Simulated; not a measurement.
AlN: the change of energy above lowest point with volume scale

Free energy against uniform scaling of the volume at fixed shape and fractions; periodic cell, basis, potentials, k mesh and filling as listed. The results are calculated, by an electronic-structure code.

The cell before it is scaled or strained (space group P6_3/mmc, No. 194):
```
AlN
1.0
      3.3121     0.0000     0.0000
     -1.6561     2.8684     0.0000
      0.0000     0.0000     4.1876
Al N
2 2
Direct
  0.33333 0.66667 0.75000
  0.66667 0.33333 0.25000
  0.33333 0.66667 0.25000
  0.66667 0.33333 0.75000
```

Settings of every row: functional PBEsol; dispersion D3(BJ); potentials PAW; wave cutoff 500 eV; density cutoff 2000 eV; k mesh 12x12x6; k shift 0x0x0; occupations gaussian; smearing width 0.1 eV; spin none; SCF threshold exponent -10.

Limits: the cell comes from a prototype or a list of computed structures and needn't be the stable phase.

```
row  volume scale  V (Å³/atom)  energy above lowest point (meV/atom)
  1           0.9        8.951                                  33.8
  2         0.925          9.2                                    12
  3          0.95        9.449                                   1.1
  4         0.975        9.697                                     0
  5             1        9.946                                     ?
  6         1.025       10.195                                  22.4
  7          1.05       10.443                                    44
  8         1.075       10.692                                  71.4
  9           1.1       10.941                                   104
```

Question: what energy above lowest point should row 5 give?

Worked fit of energy above lowest point. Take u = (V_r/V)^(2/3) − 1 with V_r = 9.946 Å³ an atom, which is twice the finite (Eulerian) strain; such expansions in the strain, on which the Birch-Murnaghan equation of state is built, carry the rest volume and the bulk modulus. The shown rows have u = 0.0728, 0.05335, 0.03477, 0.01705, -0.01635, -0.03198, -0.04707, -0.06159. Least squares give energy above lowest point = 7.47 − 682.7 × u + 14358 × u² meV/atom; a straight line predicts inner rows, each left out in turn, worse (root mean square 21 against 0.064 meV/atom). The rows lie off it by -0.1, 0.1, 0.0, 0.0, -0.1, 0.0, 0.0, 0.0. Its lowest point lies at u = 0.0238, or V = 9.602 Å³ an atom, and the curvature there gives the bulk modulus at fixed shape and fractions, B = (4/9)(1 + u)² E″(u)/V = 223 GPa. Letting shape and atoms relax would as a rule lower it, by much in layered, chain or molecular crystals. The withheld row has u = 0, so the fit gives 7.47 − 682.7 × (0) + 14358 × (0)² = 7.5 meV/atom.

The calculation gave 7.4 meV/atom. The fit lies 0.1 meV/atom (1.4 % of the value, 0.096 % of the column's range) above it, one unit of the last digit.

Run times: 9 timed runs behind this (inputs of 4 atoms) took 3 to 3.6 s of wall time each (median 3.2 s), on one thread of Arm Neoverse N1. The hosts were shared, and the program was a development build.
